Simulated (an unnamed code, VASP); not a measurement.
## FeSi2 (Linzhiite): VASP beside the unnamed code

File INCAR:

```
SYSTEM = FeSi2
PREC     = Accurate       ! precision mode
ENCUT    = 520            ! plane-wave cutoff, eV
EDIFF    = 1E-6           ! SCF threshold, eV
ISMEAR   = -1             ! smearing method
SIGMA    = 0.05           ! smearing width, eV
LREAL    = .False.        ! projectors in reciprocal space
LASPH    = .True.         ! aspherical terms in the spheres
NELM     = 150            ! most SCF steps
ALGO     = Normal         ! electronic algorithm
ISIF     = 2              ! what is computed and relaxed
LWAVE    = .False.        ! write WAVECAR
LCHARG   = .False.        ! write CHGCAR
ISPIN    = 2              ! spin polarisation
MAGMOM   = 3 0 0          ! initial moments
LORBIT   = 11             ! projections on sites
LMAXMIX  = 4              ! l up to which the mixer works
METAGGA  = R2SCAN         ! meta-GGA
LMIXTAU  = .True.
```

The input KPOINTS:

```
Automatic mesh
0
Gamma
  10 10 5
  0 0 0
```

The input POSCAR:

```
FeSi2
1.0
    2.6292091158      0.0000000000      0.0000000000
    0.0000000000      2.6292091158      0.0000000000
    0.0000000000      0.0000000000      5.0233175655
Fe Si
1 2
Direct
    0.0000000000      0.0000000000      0.0000000000
    0.5000000000      0.5000000000      0.7300000000
    0.5000000000      0.5000000000      0.2700000000
```

input.yaml

```yaml
crystal:
  lattice:
    - [2.6292091158, 0.0, 0.0]
    - [0.0, 2.6292091158, 0.0]
    - [0.0, 0.0, 5.0233175655]
  atoms:
    - { symbol: Fe, position: [0.0, 0.0, 0.0], spin: 3.0 }
    - { symbol: Si, position: [0.5, 0.5, 0.73] }
    - { symbol: Si, position: [0.5, 0.5, 0.27] }
hamiltonian:
  xc: r2scan
  pseudopotentials: { kind: paw }
magnetization:
  spin_polarized: true
kpoints:
  mp_grid: { grid: [10, 10, 5] }
scf:
  occupations: { method: fermi_dirac, width: 0.05 }
output:
  forces: true
  stress: true
  eigenvalues: true
  write_density: true
  write_potential: true
  elf: true
  volumetric_format: npy
```

Change from the starting cell: volume scaled by 0.94.

Alike in both runs: task single point; functional r2SCAN; k mesh 10 × 10 × 5; occupations fermi-dirac, width 0.05 eV; collinear spin, ferromagnetic start.

|  | VASP | unnamed code |
| --- | --- | --- |
| version | VASP 6.6.1 | unnamed code |
| potentials or method | VASP PAW PBE potentials, release 64 (Fe, Si) | unnamed-code PAW |
| plane-wave cutoff (eV) | 520 | 500 |
| valence electrons in the cell | 16 | 24 |

```tsv
	VASP	unnamed code	unnamed code less VASP
gap on the k mesh at the Fermi level (eV)	none	none	-
pressure (GPa)	13.6	13.3	-0.27
largest component of the traceless stress (GPa)	0.62	0.37	-0.246
rms of the force components (eV/Å)	0.246	0.228	-0.0188
net moment per atom (μB)	0.05	0.05	0.000
size of the moment on the site where the two differ most (μB)	0.17	0.18	+0.007
```

Site moments also hang on the region over which each program counts them. Atom by atom the forces differ by 0.019 eV/Å (rms over components). A gap of «none» marks a metal or a gap that the smearing closes. The functional is the same, so the differences come from potentials, cutoffs and numerics. The two sets of potentials don't hold the same shells in valence.

Caveats: the PAW data sets were made with another functional, which shifts forces and pressure a little (VASP); the magnetic or orbital state may not be the lowest (unnamed code); the PAW data sets come from PBE, with cores solved anew for the run's functional, which leaves a small shift of forces and pressure (unnamed code); the starting moments weren't kept (unnamed code).

Cost of the runs:

- unnamed code: 16 s of wall time on 2 threads of an AMD EPYC (Zen 3), started by `dft run input.yaml --threads 2 --pin off --max-ram 5632MiB --backend cpu --events-out ev --progress --plain --runs-dir out`.

Each run was timed once on a host shared with other jobs, which can slow it. A time includes anything else that the run computed. The unnamed code was a development build. These times show the scale of the cost.
